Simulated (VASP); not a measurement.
# BaZrO3 (Pm-3m) in VASP: further runs

One crystal, BaZrO3, is run at these levels: PBE; tasks: single point.

All numbers are computed with VASP 6.6.1; they aren't measurements. Logs are shortened: lines on timing, memory, paths and dates and some standing lists are left out, and cuts for length are marked.

**1. The crystal as given**

The structure is cubic, space group Pm-3m (No. 221). The conventional cell has a = 4.191 Å, b = 4.191 Å, c = 4.191 Å, α = 90.00°, β = 90.00°, γ = 90.00°. Ba (site symmetry m-3m) is surrounded by 12 O at 2.96 Å. Around Zr (site symmetry m-3m) lie 6 O at 2.10 Å. O (site symmetry 4/mmm) is surrounded by 2 Zr at 2.10 Å.

**2. Single point, PBE**

INCAR reads:

```
SYSTEM = BaZrO3
ALGO = Fast
EDIFF = 1E-6
ENCUT = 520
GGA = PE
ISIF = 2
ISMEAR = 0
LASPH = .TRUE.
LCHARG = .TRUE.
LELF = .TRUE.
LREAL = .FALSE.
LVHAR = .TRUE.
LWAVE = .FALSE.
NBANDS = 28
NELM = 100
PREC = Accurate
SIGMA = 0.01
```

KPOINTS reads:

```
k-points
0
G
  5 5 5
  0 0 0
```

POSCAR reads:

```
BaZrO3
1.0
    4.1913400000      0.0000000000      0.0000000000
    0.0000000000      4.1913400000      0.0000000000
    0.0000000000      0.0000000000      4.1913400000
Ba Zr O
1 1 3
Direct
    0.0000000000      0.0000000000      0.0000000000
    0.5000000000      0.5000000000      0.5000000000
    0.0000000000      0.5000000000      0.5000000000
    0.5000000000      0.0000000000      0.5000000000
    0.5000000000      0.5000000000      0.0000000000
```

Potentials or basis: VASP PAW PBE potentials, release 64 (Ba_sv, Zr_sv, O).

Started as:

```sh
> cat potpaw_PBE.64/Ba_sv/POTCAR potpaw_PBE.64/Zr_sv/POTCAR potpaw_PBE.64/O/POTCAR > POTCAR
> mpirun -np 1 vasp_std > vasp.out
```

OUTCAR:

```text
SYSTEM = BaZrO3
   EDIFF = 1E-6
   ENCUT = 520
   GGA = PE
   ISIF = 2
   ISMEAR = 0
   LASPH = .TRUE.
   LREAL = .FALSE.
   NELM = 100
   PREC = Accurate

 ion  position               nearest neighbor table
   1  0.000  0.000  0.000-   3 2.96   4 2.96   5 2.96   3 2.96   4 2.96   3 2.96   5 2.96   3 2.96
                             4 2.96   5 2.96   4 2.96   5 2.96   2 3.63   2 3.63   2 3.63   2 3.63
   2  0.500  0.500  0.500-   3 2.10   4 2.10   5 2.10   5 2.10   4 2.10   3 2.10   1 3.63   1 3.63
                             1 3.63   1 3.63   1 3.63   1 3.63   1 3.63   1 3.63
   3  0.000  0.500  0.500-   2 2.10   2 2.10   1 2.96   1 2.96   1 2.96   1 2.96
   4  0.500  0.000  0.500-   2 2.10   2 2.10   1 2.96   1 2.96   1 2.96   1 2.96
   5  0.500  0.500  0.000-   2 2.10   2 2.10   1 2.96   1 2.96   1 2.96   1 2.96

  LATTYP: Found a simple cubic cell.
 ALAT       =     4.1913400000

  Lattice vectors:

 A1 = (   4.1913400000,   0.0000000000,   0.0000000000)
 A2 = (   0.0000000000,   4.1913400000,   0.0000000000)
 A3 = (   0.0000000000,   0.0000000000,   4.1913400000)

Analysis of symmetry for initial positions (statically):
=====================================================================
 Subroutine PRICEL returns:
 Original cell was already a primitive cell.

 Routine SETGRP: Setting up the symmetry group for a
 simple cubic supercell.

 Subroutine GETGRP returns: Found 48 space group operations
 (whereof 48 operations were pure point group operations)
 out of a pool of 48 trial point group operations.

The static configuration has the point symmetry O_h .

Analysis of symmetry for dynamics (positions and initial velocities):
=====================================================================
 Subroutine PRICEL returns:
 Original cell was already a primitive cell.

 Routine SETGRP: Setting up the symmetry group for a
 simple cubic supercell.

 Subroutine GETGRP returns: Found 48 space group operations
 (whereof 48 operations were pure point group operations)
 out of a pool of 48 trial point group operations.

The dynamic configuration has the point symmetry O_h .

 Subroutine INISYM returns: Found 48 space group operations
 (whereof 48 operations are pure point group operations),
 and found     1 'primitive' translations

----------------------------------------------------------------------------------------

                                     Primitive cell

  volume of cell :      73.6307

  direct lattice vectors                    reciprocal lattice vectors
     4.191340000  0.000000000  0.000000000     0.238587182  0.000000000  0.000000000
     0.000000000  4.191340000  0.000000000     0.000000000  0.238587182  0.000000000
     0.000000000  0.000000000  4.191340000     0.000000000  0.000000000  0.238587182

  length of vectors
     4.191340000  4.191340000  4.191340000     0.238587182  0.238587182  0.238587182

  position of ions in fractional coordinates (direct lattice)
     0.000000000  0.000000000  0.000000000
     0.500000000  0.500000000  0.500000000
     0.000000000  0.500000000  0.500000000
     0.500000000  0.000000000  0.500000000
     0.500000000  0.500000000  0.000000000

  ion indices of the primitive-cell ions
   primitive index   ion index
                 1           1
                 2           2
                 3           3
                 4           4
                 5           5

----------------------------------------------------------------------------------------

 KPOINTS: k-points

Automatic generation of k-mesh.
 Grid dimensions read from file:
 generate k-points for:    5    5    5

 Generating k-lattice:

  Cartesian coordinates                     Fractional coordinates (reciprocal lattice)
     0.047717436  0.000000000  0.000000000     0.200000000  0.000000000  0.000000000
     0.000000000  0.047717436  0.000000000     0.000000000  0.200000000  0.000000000
     0.000000000  0.000000000  0.047717436     0.000000000  0.000000000  0.200000000

  Length of vectors
     0.047717436  0.047717436  0.047717436

  Shift w.r.t. Gamma in fractional coordinates (k-lattice)
     0.000000000  0.000000000  0.000000000

 Subroutine IBZKPT returns following result:
 ===========================================

 Found     10 irreducible k-points:

 Following reciprocal coordinates:
            Coordinates               Weight
  0.000000  0.000000  0.000000      1.000000
  0.200000  0.000000  0.000000      6.000000
  0.400000  0.000000  0.000000      6.000000
  0.200000  0.200000  0.000000     12.000000
  0.400000  0.200000  0.000000     24.000000
  0.400000  0.400000  0.000000     12.000000
  0.200000  0.200000  0.200000      8.000000
  0.400000  0.200000  0.200000     24.000000
  0.400000  0.400000  0.200000     24.000000
  0.400000  0.400000  0.400000      8.000000
   k-points           NKPTS =     10   k-points in BZ     NKDIM =     10   number of bands    NBANDS=     28
   number of dos      NEDOS =    301   number of ions     NIONS =      5
   total plane-waves  NPLWV =  32768
   dimension x,y,z NGX =    32 NGY =   32 NGZ =   32
   dimension x,y,z NGXF=    64 NGYF=   64 NGZF=   64
   ions per type =               1   1   3
   NGX,Y,Z   is equivalent  to a cutoff of  12.69, 12.69, 12.69 a.u.
   NGXF,Y,Z  is equivalent  to a cutoff of  25.39, 25.39, 25.39 a.u.
 SYSTEM =  BaZrO3
   PREC   = accura    normal or accurate (medium, high low for compatibility)
   ISTART =      0    job   : 0-new  1-cont  2-samecut
   ICHARG =      2    charge: 1-file 2-atom 10-const
   ISPIN  =      1    spin polarized calculation?
   LNONCOLLINEAR =      F non collinear calculations
   LSORBIT =      F    spin-orbit coupling
   LASPH  =      T    aspherical Exc in radial PAW
   ENCUT  =  520.0 eV  38.22 Ry    6.18 a.u.   7.79  7.79  7.79*2*pi/ulx,y,z
   NELM   =    100;   NELMIN=  2; NELMDL= -5     # of ELM steps
   EDIFF  = 0.1E-05   stopping-criterion for ELM
   LREAL  =      F    real-space projection
   EDIFFG = 0.1E-04   stopping-criterion for IOM
   NSW    =      0    number of steps for IOM
   IBRION =     -1    ionic relax: 0-MD 1-quasi-New 2-CG
   NFREE  =      0    steps in history (QN), initial steepest desc. (CG)
   ISIF   =      2    stress and relaxation
   ISYM   =      2    0-nonsym 1-usesym 2-fastsym
   POTIM  = 0.5000    time-step for ionic-motion
   TEBEG  =    0.0;   TEEND  =   0.0 temperature during run
   PSTRESS=    0.0 pullay stress
   NELECT =      40.0000    total number of electrons
   NUPDOWN=      -1.0000    fix difference up-down
   EMIN   =  10.00;   EMAX   =-10.00  energy-range for DOS
   EFERMI =   0.00;   METHOD = LEGACY
   ISMEAR =     0;   SIGMA  =   0.01  broadening in eV -4-tet -1-fermi 0-gaus
   EFERMI_NEDOS =   21; number of points for ismear=-14 and -15
   IALGO  =     68    algorithm
   IMIX   =      4    mixing-type and parameters
     AMIX     =   0.40;   BMIX     =  1.00
     AMIX_MAG =   1.60;   BMIX_MAG =  1.00
  volume/ion in A,a.u.               =      14.73        99.38
  Fermi-wavevector in a.u.,A,eV,Ry     =   1.335802  2.524299 24.277770  1.784366
  Thomas-Fermi vector in A             =   2.464478
   LORBIT       =      0    0 simple, 1 ext, 2 COOP (PROOUT), +10 PAW based schemes
   GGA     = PE    functional components
   LHFCALC =     F    Hartree Fock is set to
   AEXX    =    0.0000 exact exchange contribution
   IVDW    =     0    specifies the selected vdW correction
   LEPSILON=     F    determine dielectric tensor
   LRPA    =     F    only Hartree local field effects (RPA)
 non-spin polarized calculation
 RMM-DIIS sequential band-by-band and
 Gauss-broadening in eV      SIGMA  =   0.01
  energy-cutoff  :      520.00
  volume of cell :       73.63
 maximum number of plane-waves:      1993
 NGX is ok and might be reduce to    32
   NGX = 15   NGY = 15   NGZ = 15

 number of electron      40.0000000 magnetization

 Free energy of the ion-electron system (eV)
  ---------------------------------------------------
  ext. energy  EPLUGINS =         0.00000000
  ---------------------------------------------------
  free energy    TOTEN  =       -41.68482396 eV

  energy without entropy =      -41.68482396  energy(sigma->0) =      -41.68482396

 E-fermi :   3.7514     XC(G=0): -10.7713

 val. band max:        3.6852827425   @ k =   0.4000   0.4000   0.4000
 cond. band min:       6.9781176640   @ k =   0.0000   0.0000   0.0000
 fundamental gap:      3.2928349216
 Fermi energy:         3.7513922018

 k-point     1 :       0.0000    0.0000    0.0000
  band No.  band energies     occupation
      1     -43.2309      2.00000
      2     -21.5262      2.00000
      3     -21.3919      2.00000
      4     -21.3919      2.00000
      5     -21.3919      2.00000
      6     -12.5823      2.00000
[... 20 lines left out ...]
     27      11.2360      0.00000
     28      11.2360      0.00000

 k-point     2 :       0.2000    0.0000    0.0000
  band No.  band energies     occupation
      1     -43.2297      2.00000
      2     -21.6313      2.00000
      3     -21.3895      2.00000
      4     -21.3895      2.00000
      5     -21.3537      2.00000
      6     -12.6052      2.00000
[... 20 lines left out ...]
     27      11.2370      0.00000
     28      11.8662      0.00000

 k-point     3 :       0.4000    0.0000    0.0000
  band No.  band energies     occupation
      1     -43.2278      2.00000
      2     -21.7730      2.00000
      3     -21.3857      2.00000
      4     -21.3857      2.00000
      5     -21.3132      2.00000
      6     -12.7304      2.00000
[... 20 lines left out ...]
     27      12.3001      0.00000
     28      12.3715      0.00000

 k-point     4 :       0.2000    0.2000    0.0000
  band No.  band energies     occupation
      1     -43.2286      2.00000
      2     -21.6412      2.00000
      3     -21.4788      2.00000
      4     -21.3872      2.00000
      5     -21.3237      2.00000
      6     -12.5336      2.00000
[... 144 lines left out ...]
     27      11.6429      0.00000
     28      12.2996      0.00000

 k-point     9 :       0.4000    0.4000    0.2000
  band No.  band energies     occupation
      1     -43.2237      2.00000
      2     -21.6387      2.00000
      3     -21.6099      2.00000
      4     -21.4705      2.00000
      5     -21.3962      2.00000
      6     -12.1108      2.00000
[... 20 lines left out ...]
     27      11.7307      0.00000
     28      12.7326      0.00000

 k-point    10 :       0.4000    0.4000    0.4000
  band No.  band energies     occupation
      1     -43.2218      2.00000
      2     -21.6124      2.00000
      3     -21.6047      2.00000
      4     -21.6047      2.00000
      5     -21.4004      2.00000
      6     -11.5464      2.00000
[... 20 lines left out ...]
     27      12.5681      0.00000
     28      12.5699      0.00000

------------------------ aborting loop because EDIFF is reached ----------------------------------------

  FORCE on cell =-STRESS in cart. coord.  units (eV):
  Direction    XX          YY          ZZ          XY          YZ          ZX
  --------------------------------------------------------------------------------------
  -------------------------------------------------------------------------------------
  Total        2.3439290      2.3439290      2.3439290      0.0000000     -0.0000000      0.0000000
  in kB       51.0030739     51.0030739     51.0030739      0.0000000     -0.0000000      0.0000000
  external PRESSURE =      51.0030739 kB  Pullay stress =       0.0000000 kB

 VOLUME and BASIS-vectors are now :
 -----------------------------------------------------------------------------
  energy-cutoff  :      520.00
  volume of cell :       73.63
      direct lattice vectors                 reciprocal lattice vectors
     4.191340000  0.000000000  0.000000000     0.238587182  0.000000000  0.000000000
     0.000000000  4.191340000  0.000000000     0.000000000  0.238587182  0.000000000
     0.000000000  0.000000000  4.191340000     0.000000000  0.000000000  0.238587182

 POSITION                                       TOTAL-FORCE (eV/Angst)
 -----------------------------------------------------------------------------------
      0.00000      0.00000      0.00000         0.000000      0.000000      0.000000
      2.09567      2.09567      2.09567         0.000000      0.000000      0.000000
      0.00000      2.09567      2.09567         0.000000      0.000000      0.000000
      2.09567      0.00000      2.09567         0.000000      0.000000      0.000000
      2.09567      2.09567      0.00000         0.000000      0.000000      0.000000
 -----------------------------------------------------------------------------------
    total drift:                                0.000000     -0.000000     -0.000000

  FREE ENERGIE OF THE ION-ELECTRON SYSTEM (eV)
  ---------------------------------------------------
  free  energy   TOTEN  =       -41.6848239556 eV

  energy  without entropy=      -41.6848239556  energy(sigma->0) =      -41.68482396
```

Run time: 19 s. Hardware: 1 thread of Intel Xeon 6975P-C (Granite Rapids), shared host; peak memory 0.18 GiB.

What came out:

| Item | Value |
| --- | --- |
| Free energy | -41.6848 eV |
| Pressure | 5.1 GPa |
| Band gap on the k mesh | 3.29 eV, indirect (least direct gap 3.41 eV) |

Caveat: spin-orbit coupling is left out, which moves the levels of the heavy elements; an odd mesh through Γ misses points on the zone boundary, where band edges often lie.

**3. Single point, PBE**

INCAR reads:

```
PREC     = Accurate       # precision mode
ENCUT    = 520            # plane-wave cutoff, eV
EDIFF    = 1E-6           # SCF threshold, eV
ISMEAR   = 0              # smearing method
SIGMA    = 0.01           # smearing width, eV
LREAL    = False          # projectors in reciprocal space
LASPH    = True           # aspherical terms in the spheres
NELM     = 100            # most SCF steps
ALGO     = Fast           # electronic algorithm
ISIF     = 2              # what is computed and relaxed
LWAVE    = False          # write WAVECAR
LCHARG   = True           # write CHGCAR
GGA      = PE             # functional
LELF     = True           # ELF
LVHAR    = True         
NBANDS   = 28             # bands
```

KPOINTS reads:

```
Automatic mesh
0
Gamma
  5 5 5
```

POSCAR is that of step 2.

Potentials or basis: VASP PAW PBE potentials, release 64 (Ba_sv, Zr_sv, O).

Started as:

```sh
> cat potpaw_PBE.64/Ba_sv/POTCAR potpaw_PBE.64/Zr_sv/POTCAR potpaw_PBE.64/O/POTCAR > POTCAR
> mpirun -np 1 vasp_std > vasp.out
```

OUTCAR:

```text
PREC = Accurate
   ENCUT = 520
   EDIFF = 1E-6
   ISMEAR = 0
   LREAL = False
   LASPH = True
   NELM = 100
   ISIF = 2
   GGA = PE

 ion  position               nearest neighbor table
   1  0.000  0.000  0.000-   3 2.96   4 2.96   5 2.96   3 2.96   4 2.96   3 2.96   5 2.96   3 2.96
                             4 2.96   5 2.96   4 2.96   5 2.96   2 3.63   2 3.63   2 3.63   2 3.63
   2  0.500  0.500  0.500-   3 2.10   4 2.10   5 2.10   5 2.10   4 2.10   3 2.10   1 3.63   1 3.63
                             1 3.63   1 3.63   1 3.63   1 3.63   1 3.63   1 3.63
   3  0.000  0.500  0.500-   2 2.10   2 2.10   1 2.96   1 2.96   1 2.96   1 2.96
   4  0.500  0.000  0.500-   2 2.10   2 2.10   1 2.96   1 2.96   1 2.96   1 2.96
[... 502 lines left out ...]
  Total        2.3439290      2.3439290      2.3439290      0.0000000     -0.0000000      0.0000000
  in kB       51.0030739     51.0030739     51.0030739      0.0000000     -0.0000000      0.0000000
  external PRESSURE =      51.0030739 kB  Pullay stress =       0.0000000 kB

 VOLUME and BASIS-vectors are now :
 -----------------------------------------------------------------------------
  energy-cutoff  :      520.00
  volume of cell :       73.63
      direct lattice vectors                 reciprocal lattice vectors
     4.191340000  0.000000000  0.000000000     0.238587182  0.000000000  0.000000000
     0.000000000  4.191340000  0.000000000     0.000000000  0.238587182  0.000000000
     0.000000000  0.000000000  4.191340000     0.000000000  0.000000000  0.238587182

 POSITION                                       TOTAL-FORCE (eV/Angst)
 -----------------------------------------------------------------------------------
      0.00000      0.00000      0.00000         0.000000      0.000000      0.000000
      2.09567      2.09567      2.09567         0.000000      0.000000      0.000000
      0.00000      2.09567      2.09567         0.000000      0.000000      0.000000
      2.09567      0.00000      2.09567         0.000000      0.000000      0.000000
      2.09567      2.09567      0.00000         0.000000      0.000000      0.000000
 -----------------------------------------------------------------------------------
    total drift:                                0.000000     -0.000000     -0.000000

  FREE ENERGIE OF THE ION-ELECTRON SYSTEM (eV)
  ---------------------------------------------------
  free  energy   TOTEN  =       -41.6848239556 eV

  energy  without entropy=      -41.6848239556  energy(sigma->0) =      -41.68482396
```

OSZICAR:

```text
N       E                     dE             d eps       ncg     rms          rms(c)
DAV:   1     0.307654996374E+03    0.30765E+03   -0.22049E+04   560   0.141E+03
DAV:   2    -0.284625697931E+02   -0.33612E+03   -0.32465E+03   684   0.350E+02
DAV:   3    -0.486952306394E+02   -0.20233E+02   -0.20159E+02   864   0.808E+01
[... 24 lines left out ...]
RMM:  28    -0.416848193987E+02   -0.21961E-05   -0.24129E-05   424   0.588E-03    0.910E-04
RMM:  29    -0.416848211314E+02   -0.17327E-05   -0.18970E-05   425   0.499E-03    0.946E-04
RMM:  30    -0.416848223668E+02   -0.12354E-05   -0.14018E-05   349   0.409E-03    0.961E-04
RMM:  31    -0.416848233039E+02   -0.93718E-06   -0.10722E-05   338   0.342E-03    0.898E-04
RMM:  32    -0.416848239556E+02   -0.65160E-06   -0.76691E-06   330   0.302E-03
   1 F= -.41684824E+02 E0= -.41684824E+02  d E =-.377516E-22
```

stdout:

```text
POSCAR found type information on POSCAR BaZrO
 POSCAR found :  3 types and       5 ions
 scaLAPACK will be used
 LDA part: xc-table for (Slater+PW92), standard interpolation
 POSCAR, INCAR and KPOINTS ok, starting setup
 FFT: planning ... GRIDC
 FFT: planning ... GRID_SOFT
 FFT: planning ... GRID
 WAVECAR not read
 entering main loop
WARNING in EDDRMM: call to ZHEGV failed, returncode =   6  3      2
WARNING in EDDRMM: call to ZHEGV failed, returncode =   8  4     18
WARNING in EDDRMM: call to ZHEGV failed, returncode =   6  3     19
```

Wall time 19 s (1 thread of Intel Xeon 6975P-C (Granite Rapids), shared host); peak memory 0.18 GiB.

What came out:

```yaml
Free_energy: -41.6848 eV
Pressure: 5.1 GPa
Band_gap_on_the_k_mesh: 3.29 eV, indirect (least direct gap 3.41 eV)
```

Levels at points of the mesh, in eV from the valence-band top:
```
           k point  band 18  band 19  band 20  band 21  band 22  band 23
(0.00, 0.00, 0.00)    -0.12    -0.12    -0.12     3.29     3.29     3.29
```

Caveat: spin-orbit coupling is left out, which moves the levels of the heavy elements; an odd mesh through Γ misses points on the zone boundary, where band edges often lie.
